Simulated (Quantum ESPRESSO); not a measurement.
# GeSe (Pnma) in Quantum ESPRESSO: reference runs, part 2 of 2

Quantum ESPRESSO 7.5. The steps go on from the part before.

**3. Single point, PBE (atoms moved at random, drawn with an rms of 0.05 Å)**

Input file pw.in:

```
&CONTROL
  calculation = 'scf'
  prefix = 'pwscf'
  outdir = './tmp'
  pseudo_dir = './pseudo'
  tprnfor = .true.
  tstress = .true.
  disk_io = 'nowf'
/
&SYSTEM
  ibrav = 0
  nat = 8
  ntyp = 2
  ecutwfc = 55
  ecutrho = 440
  nbnd = 52
  occupations = 'smearing'
  smearing = 'fd'
  degauss = 0.00367493
/
&ELECTRONS
  conv_thr = 1.6d-09
  electron_maxstep = 120
  mixing_beta = 0.5
/
ATOMIC_SPECIES
Se    78.9710 Se_pbe_v1.uspp.F.UPF
Ge    72.6300 ge_pbe_v1.4.uspp.F.UPF
CELL_PARAMETERS angstrom
  10.7900000000    0.0000000000    0.0000000000
   0.0000000000    3.8200000000    0.0000000000
   0.0000000000    0.0000000000    4.3800000000
ATOMIC_POSITIONS crystal
Se     0.1442870000    0.2573780000    0.5094460000
Se     0.6444000000    0.2496460000    0.9982460000
Se     0.3497010000    0.7407670000    0.0018940000
Se     0.8470840000    0.7461920000    0.4877110000
Ge     0.8780050000    0.2500610000    0.1132480000
Ge     0.3779380000    0.2509740000    0.3905470000
Ge     0.6183890000    0.7604610000    0.6123370000
Ge     0.1202450000    0.7512700000    0.8909190000
K_POINTS automatic
3 7 6 0 0 0
```

Potentials or basis: SSSP 1.3 efficiency PBE.

Run with:

```console
> OMP_NUM_THREADS=1 mpirun -n 2 pw.x -nk 2 -in pw.in > pw.out
```

pw.out:

```text
This program is part of the open-source Quantum ESPRESSO suite
     for quantum simulation of materials; please cite
         "P. Giannozzi et al., J. Phys.:Condens. Matter 21 395502 (2009);
         "P. Giannozzi et al., J. Phys.:Condens. Matter 29 465901 (2017);
         "P. Giannozzi et al., J. Chem. Phys. 152 154105 (2020);
     in publications or presentations arising from this work. More details at

     K-points division:     npool     =       2
     Subspace diagonalization in iterative solution of the eigenvalue problem:
     a serial algorithm will be used

     G-vector sticks info
     --------------------
     sticks:   dense  smooth     PW     G-vecs:    dense   smooth      PW
     Sum        5161    2575    745               189799    67049   10373

     Using Slab Decomposition

     bravais-lattice index     =            0
     lattice parameter (alat)  =      20.3901  a.u.
     unit-cell volume          =    1218.3036 (a.u.)^3
     number of atoms/cell      =            8
     number of atomic types    =            2
     number of electrons       =        80.00
     number of Kohn-Sham states=           52
     kinetic-energy cutoff     =      55.0000  Ry
     charge density cutoff     =     440.0000  Ry
     scf convergence threshold =      1.6E-09
     mixing beta               =       0.5000
     number of iterations used =            8  plain     mixing
[... 222 lines left out ...]
          k = 0.0000 0.0000 0.0000 (  8351 PWs)   bands (ev):

   -17.0372 -17.0341 -17.0123 -17.0056 -17.0034 -17.0023 -16.9930 -16.9811
   -16.9782 -16.9769 -16.9734 -16.9719 -16.9697 -16.9578 -16.9533 -16.9469
   -16.9417 -16.9341 -16.9316 -16.9253  -7.1264  -6.7399  -5.6746  -5.0516
    -0.6184   0.0422   1.6099   2.1554   2.2421   3.6562   3.8936   3.9846
     4.0825   4.5350   5.4095   5.6939   6.1180   6.5396   6.7583   7.4898
     8.2401  10.0328  10.1357  10.2498  10.5184  10.8776  11.1446  11.8820
    12.5437  12.9816  13.3645  13.6898
[... 623 lines left out ...]
   -17.0410 -17.0296 -17.0100 -17.0099 -17.0068 -16.9975 -16.9913 -16.9841
   -16.9794 -16.9762 -16.9748 -16.9700 -16.9662 -16.9564 -16.9507 -16.9450
   -16.9443 -16.9377 -16.9294 -16.9228  -5.4313  -5.3940  -5.3024  -5.2698
    -0.6829  -0.6041  -0.3836  -0.3009   2.3601   2.4062   2.7743   2.8326
     3.4568   3.5028   3.9284   4.0091   5.7005   5.7378   6.2034   6.2335
     9.9801  10.0468  10.5123  10.5446  12.2720  12.3694  12.4879  12.5626
    13.8733  13.9343  14.5476  14.6077

     the Fermi energy is     7.9179 ev

!    total energy              =   -1029.13461631 Ry
     estimated scf accuracy    <          3.8E-10 Ry
     smearing contrib. (-TS)   =      -0.00000217 Ry
     internal energy E=F+TS    =   -1029.13461414 Ry

     The total energy is F=E-TS. E is the sum of the following terms:
     one-electron contribution =    -560.86847860 Ry
     hartree contribution      =     344.58072566 Ry
     xc contribution           =    -351.85458420 Ry
     ewald contribution        =    -460.99227701 Ry

     convergence has been achieved in  11 iterations

     Forces acting on atoms (cartesian axes, Ry/au):

     atom    1 type  1   force =    -0.00365361   -0.00681319   -0.01205777
     atom    2 type  1   force =    -0.00356471    0.00454329    0.00290049
     atom    3 type  1   force =     0.01189977    0.00832331   -0.00181156
     atom    4 type  1   force =     0.01305909    0.00356109    0.01712643
     atom    5 type  2   force =     0.00544713   -0.00227715   -0.01408818
     atom    6 type  2   force =     0.00412098   -0.00465554    0.00352705
     atom    7 type  2   force =    -0.01365770   -0.00588026   -0.00569735
     atom    8 type  2   force =    -0.01365096    0.00319845    0.01010090

     Total force =     0.042122     Total SCF correction =     0.000046

     Computing stress (Cartesian axis) and pressure

          total   stress  (Ry/bohr**3)                   (kbar)     P=       36.81
   0.00025028   0.00000956   0.00000290           36.82        1.41        0.43
   0.00000956   0.00025554   0.00001413            1.41       37.59        2.08
   0.00000290   0.00001413   0.00024495            0.43        2.08       36.03

=------------------------------------------------------------------------------=
   JOB DONE.
=------------------------------------------------------------------------------=
```

It took 4.7 min on 2 MPI ranks of Intel Xeon Platinum 8488C (Sapphire Rapids), shared host; peak memory 1.2 GiB.

What came out:

* Free energy: -14002.0898 eV
* Pressure: 3.7 GPa
* Largest force: 0.561 eV/Å
* Band gap on the k mesh: 0.68 eV, indirect (least direct gap 0.75 eV)

Forces in eV/Å, atoms in the order of the input:
```
Se  -0.094 -0.175 -0.310
Se  -0.092  0.117  0.075
Se   0.306  0.214 -0.047
Se   0.336  0.092  0.440
Ge   0.140 -0.059 -0.362
Ge   0.106 -0.120  0.091
Ge  -0.351 -0.151 -0.146
Ge  -0.351  0.082  0.260
```

Stress tensor (GPa, compression positive):
```
3.68 0.14 0.04
0.14 3.76 0.21
0.04 0.21 3.60
```

Levels at points of the mesh, in eV from the valence-band top:
| k point | band 36 | band 37 | band 38 | band 39 | band 40 | band 41 | band 42 | band 43 | band 44 | band 45 |
| --- | --- | --- | --- | --- | --- | --- | --- | --- | --- | --- |
| (0.00, 0.00, 0.00) | -1.87 | -1.45 | -1.02 | -0.80 | -0.07 | 0.68 | 2.47 | 2.57 | 2.69 | 2.96 |
| (0.00, 0.00, -0.50) | -1.38 | -1.09 | -0.98 | -0.42 | -0.33 | 1.28 | 1.29 | 2.09 | 2.12 | 2.15 |

Caveat: an odd mesh through Γ misses points on the zone boundary, where band edges often lie.
